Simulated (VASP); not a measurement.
LaSb:

```
La Sb
1.0
     0.00000    3.22615    3.22615
     3.22615    0.00000    3.22615
     3.22615    3.22615    0.00000
La Sb
1 1
Direct
  0.00000 0.00000 0.00000
  0.50000 0.50000 0.50000
```

Base run:

* Program: VASP 6.6.1
* Functional: PBE
* Potentials or basis: VASP PAW PBE potentials, release 64 (La, Sb)
* Cutoff: 520 eV
* k mesh: 10 × 10 × 10
* Occupations: methfessel-paxton, width 0.1 eV
* Spin: no spin polarisation

Its results: pressure 2.5 GPa.

Problem. The run is repeated on the same cell with these changes: functional from PBE to LDA; potentials or basis from VASP PAW PBE potentials, release 64 (La, Sb) to VASP PAW LDA potentials, release 64 (La, Sb). What comes out?

Solution. Pressure -1.3 GPa.

Of two timed runs behind this (inputs of 2 atoms), the shorter took 71 s of wall time and the longer 80 s, on 4 MPI ranks of Intel Xeon Platinum 8488C (Sapphire Rapids). The hosts were shared with other jobs.
